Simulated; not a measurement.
## SnS2 with Zr replacing Sn: gradients before and after relaxing the atoms

Start: a supercell of SnS2 (space group Fd-3m) built from a Materials Project structure (computed, not necessarily an observed phase), with all atoms left at the host's positions.

```
CELL_PARAMETERS angstrom
10.43159 0.00000 0.00000
0.00000 10.43159 0.00000
0.00000 0.00000 10.43159
ATOMIC_POSITIONS crystal
Zr 0.62500 0.37500 0.37500
Sn 0.12500 0.87500 0.37500
Sn 0.12500 0.37500 0.87500
Sn 0.62500 0.87500 0.87500
Sn 0.37500 0.62500 0.37500
Sn 0.87500 0.12500 0.37500
Sn 0.87500 0.62500 0.87500
Sn 0.37500 0.12500 0.87500
Sn 0.37500 0.37500 0.62500
Sn 0.87500 0.87500 0.62500
Sn 0.87500 0.37500 0.12500
Sn 0.37500 0.87500 0.12500
Sn 0.62500 0.62500 0.62500
Sn 0.12500 0.12500 0.62500
Sn 0.12500 0.62500 0.12500
Sn 0.62500 0.12500 0.12500
S 0.37799 0.62201 0.62201
S 0.87799 0.12201 0.62201
S 0.87799 0.62201 0.12201
S 0.37799 0.12201 0.12201
S 0.62201 0.37799 0.62201
S 0.12201 0.87799 0.62201
S 0.12201 0.37799 0.12201
S 0.62201 0.87799 0.12201
S 0.62201 0.62201 0.37799
S 0.12201 0.12201 0.37799
S 0.12201 0.62201 0.87799
S 0.62201 0.12201 0.87799
S 0.37799 0.37799 0.37799
S 0.87799 0.87799 0.37799
S 0.87799 0.37799 0.87799
S 0.37799 0.87799 0.87799
S 0.87201 0.62799 0.62799
S 0.37201 0.12799 0.62799
S 0.37201 0.62799 0.12799
S 0.87201 0.12799 0.12799
S 0.62799 0.87201 0.62799
S 0.12799 0.37201 0.62799
S 0.12799 0.87201 0.12799
S 0.62799 0.37201 0.12799
S 0.62799 0.62799 0.87201
S 0.12799 0.12799 0.87201
S 0.12799 0.62799 0.37201
S 0.62799 0.12799 0.37201
S 0.87201 0.87201 0.87201
S 0.37201 0.37201 0.87201
S 0.37201 0.87201 0.37201
S 0.87201 0.37201 0.37201
```

Atom numbers follow the list; atoms alike are taken as one site, whose name carries the number of the first.

The numbers come from a DFT calculation (PBE, plane waves and PAW, scalar-relativistic, 420 eV cutoff, Γ-centred 2×2×2 k-points, Fermi–Dirac smearing 0.01 eV).

The largest force at the start is 0.30 eV/Å. Relaxing the ions at fixed cell moves them by 0.034 Å at most (atom 48, S) and 0.021 Å rms.

```tsv
site	atom	moved (Å)	first shell before	first shell after	V_zz before (10²¹ V/m²)	η before
Zr	1	0.000	6 S at 2.58 Å	6 S at 2.59 Å	-2.39	0.00
Sn2	2	0.000	6 S at 2.58 Å	6 S at 2.59 Å	-1.27	0.16
Sn5	5	0.021	6 S at 2.58 Å	6 S at 2.58–2.59 Å	1.38	0.08
Sn7	7	0.001	6 S at 2.58 Å	6 S at 2.59 Å	-1.29	0.08
S17	17	0.014	3 Sn at 2.58 Å	3 Sn at 2.59 Å	-5.49	0.00
S18	18	0.028	3 Sn at 2.58 Å	3 Sn at 2.58–2.59 Å	-6.17	0.11
S21	21	0.034	1 Zr at 2.58 Å, 2 Sn at 2.58 Å	2 Sn at 2.59 Å, 1 Zr at 2.59 Å	-8.69	0.56
S22	22	0.024	3 Sn at 2.58 Å	3 Sn at 2.59 Å	-5.97	0.05
S23	23	0.017	3 Sn at 2.58 Å	3 Sn at 2.59 Å	-6.05	0.00
```

(1) What are V_zz and η after the relaxation?

Answers

(1) 

| site | atom | V_zz after | η after | change of V_zz |
| --- | --- | --- | --- | --- |
| Zr | 1 | -1.32 | 0.00 | +1.07 |
| Sn2 | 2 | -1.12 | 0.57 | +0.15 |
| Sn5 | 5 | 1.35 | 0.32 | -0.03 |
| Sn7 | 7 | -1.08 | 0.52 | +0.21 |
| S17 | 17 | -5.38 | 0.00 | +0.11 |
| S18 | 18 | -5.44 | 0.20 | +0.73 |
| S21 | 21 | -8.44 | 0.57 | +0.25 |
| S22 | 22 | -5.26 | 0.07 | +0.71 |
| S23 | 23 | -5.41 | 0.04 | +0.64 |

The largest change of V_zz is on Zr, from -2.39 to -1.32. In per cent, |V_zz| changes by -45 on Zr, -16 to -2 on Sn, -12 to -2 on S (all sites that start above 0.5). Where |V_zz| stays above 0.1 and the axes keep their order, η moves most on Sn7, from 0.08 to 0.52. On Sn5 V_xx and V_yy change places (or their axes turn by over 50°), so the two values of η hide a larger change. The host's own positions weren't relaxed first, so part of the change far from the defect can be the host's relaxation.

The defect repeats with the cell of 48 atoms, so it feels its images: sites between two images don't show the values beside a lone defect, and zeros or small values of η there can come from the images' arrangement. S and Sn carry a gradient in the pure host already, so the values there aren't the defect's effect alone. Without spin–orbit coupling (the program notes it for Sn and Zr) the gradients can shift by some per cent, and by up to a factor of two, as the program warns.
Before: The neighbours have not yet relaxed around the defect (largest force 0.30 eV/Å), so a real crystal will differ.
After: The relaxation keeps the site symmetry -3m of the start, so the impurity can't leave its site; a start off the site could end lower.

Time and hardware: of two timed runs behind this (inputs of 48 atoms), the shorter took 47 s of wall time and the longer 1.9 min, on 4 threads of Arm Neoverse V1. Launch command: `dft run input.yaml --threads 4 --pin off --max-ram 8192MiB --backend cpu --events-out ev --progress --plain --runs-dir out`. The machines were shared with other jobs. The program was a development build.
